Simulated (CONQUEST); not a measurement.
# TeRh: single point with PBEsol

TeRh:

```
CELL_PARAMETERS angstrom
3.99000 0.00000 0.00000
0.00000 5.66000 0.00000
0.00000 0.00000 6.91088
ATOMIC_POSITIONS crystal
Te 0.49565 0.74901 0.83655
Te 0.99565 0.74901 0.33655
Te 0.49363 0.25409 0.16438
Te 0.99363 0.25409 0.66438
Rh 0.49933 0.49511 0.50091
Rh 0.99933 0.49511 0.00091
Rh 0.48842 0.99777 0.49633
Rh 0.98842 0.99777 0.99633
```

The cell isn't the ideal one: atoms moved at random, drawn with an rms of 0.05 Å.

```json
{"Program": "CONQUEST 1.3", "Task": "single point", "Functional": "PBEsol", "Potentials or basis": "PseudoDojo NC PBEsol, DZP, grid cutoff 120 Ha", "k mesh": "7 × 5 × 4", "Occupations": "fermi-dirac, width 0.05 eV", "Spin": "no spin polarisation"}
```

| Property | Result |
| --- | --- |
| Pressure | 4.4 GPa |
| Largest force | 0.378 eV/Å |
| Band gap on the k mesh | none (metal or under the smearing width) |
| Mulliken charges | Te +0.43, +0.44; Rh -0.45, -0.43 e |

Forces in eV/Å, atoms in the order of the input:
```
Te  -0.096  0.026 -0.337
Te  -0.096  0.026 -0.337
Te   0.054 -0.330  0.176
Te   0.054 -0.330  0.176
Rh  -0.078  0.281  0.002
Rh  -0.078  0.281  0.002
Rh   0.129  0.004  0.157
Rh   0.129  0.004  0.157
```

Stress tensor (GPa, compression positive):
```
6.00 0.04 0.26
0.04 3.17 0.00
0.26 0.00 4.14
```

Levels at points of the mesh, in eV from the Fermi level:
| k point | band 63 | band 64 | band 65 | band 66 | band 67 | band 68 | band 69 | band 70 |
| --- | --- | --- | --- | --- | --- | --- | --- | --- |
| (0.00, 0.00, 0.00) | -1.29 | -1.03 | -0.95 | -0.33 | 0.38 | 0.84 | 1.92 | 2.71 |
| (0.00, 0.00, 0.50) | -1.26 | -1.26 | 0.25 | 0.25 | 0.61 | 0.61 | 1.65 | 1.65 |

Run time: 110 s on 1 thread of Intel(R) Xeon(R) 6975P-C (Granite Rapids), with other jobs on the host, peak memory 1.7 GiB.

Caveat: Mulliken charges move with the basis; the box holds several primitive cells, so bands are folded and the points are those of the box's own zone; the basis of atomic orbitals isn't converged, which shifts pressures, moduli and gaps. Spin-orbit coupling is left out, which matters for the levels of Te.
